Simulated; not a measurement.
YSi:

```
Y Si
1.0
     2.14330   -5.28377    0.00000
     2.14330    5.28377    0.00000
     0.00000    0.00000    3.83365
Y Si
2 2
Direct
  0.85937 0.14063 0.25000
  0.14063 0.85937 0.75000
  0.57552 0.42448 0.25000
  0.42448 0.57552 0.75000
```

The cell is a database's computed one.

Program: an electronic-structure code. Alike in all runs: potentials or basis built-in PAW; cell as given. Hardware: 2 threads of Intel(R) Xeon(R) Platinum 8259CL CPU @ 2.50GHz (Skylake/Cascade Lake) (shared host).

Problem. Order these runs on this cell by their wall time, lowest first.
A. task band structure; level r2SCAN; spin SOC, no magnetisation; k mesh 5 × 5 × 5; cutoff (eV) 500; smearing fermi-dirac 0.05 eV; points for each segment of the path 14
B. task band structure; level r2SCAN; spin off; k mesh 7 × 7 × 7; cutoff (eV) 500; smearing fermi-dirac 0.05 eV; points for each segment of the path 14
C. task single point; level PBE; spin off; k mesh 7 × 7 × 7; cutoff (eV) 420; smearing gaussian 0.015 eV

Solution. C (3.8 s), B (16 s), A (110 s).
